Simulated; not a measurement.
Runs of the program on NaFeO2. It takes space group R-3m (No. 166, trigonal). Conventional cell: a = 3.018 Å, b = 3.018 Å, c = 16.011 Å, α = 90.00°, β = 90.00°, γ = 120.00°. Fe (site symmetry -3m) is surrounded by 6 O at 2.06 Å. Na (site symmetry -3m) is surrounded by 6 O at 2.35 Å. O (site symmetry 3m) has 3 Fe at 2.06 Å and 3 Na at 2.35 Å as nearest neighbours. The cell is a database's computed one.

```csv
level,cutoff (eV),gap on the mesh (eV),pressure (GPa),moment (μB),largest force (eV/Å)
revPBE,420,none,9.1,4.89,0.25
PBEsol,420,none,-1.0,4.73,0.12
LDA,420,none,-9.3,(a),0.50
r2SCAN,500,0.91,(d),(c),-
BLYP,420,-,-9.4,1.00,1.28
PBE,420,none,5.0,(b),0.15
RPBE,420,none,10.3,4.91,0.29
```

Alike in all rows: task band structure; potentials or basis built-in PAW; spin collinear, ferromagnetic start; cell as given; k mesh 7 × 7 × 7; smearing fermi-dirac 0.05 eV.

Q: Estimate the missing entries.

A: (a) 4.29; (b) 4.81; (c) 5.00; (d) 0.3.

Caveats: a cell with one magnetic atom can't hold antiferromagnetic order, which such compounds often take; semilocal functionals often make such compounds metallic where correlation or magnetic order opens a gap, which also shifts bond lengths (some runs); the PAW data sets come from PBE, with cores solved anew for the run's functional, which leaves a small shift of forces and pressure (some runs); the magnetic or orbital state may not be the lowest (some runs); forces of over 1 eV/Å show positions far from the minimum, so gaps and moduli don't describe the material at rest (some runs).

A k mesh can miss the band edges.

A gap of «none» marks a metal or a gap under the smearing width.

Wall time of the runs with 4 atoms in the input: RPBE band structure, 6.8 s; PBEsol band structure, 6.8 s; PBE band structure, 7.2 s; revPBE band structure, 8.9 s; LDA band structure, 14 s; r2SCAN band structure, 17 s; BLYP band structure, 26 s. They ran on 2 threads of Arm Neoverse V2. Launch command: `dft run input.yaml --threads 2 --pin off --max-ram 5632MiB --backend cpu --events-out ev --progress --plain --runs-dir out`. This isn't a like-for-like benchmark. The hosts were shared with other jobs. The program was a development build.
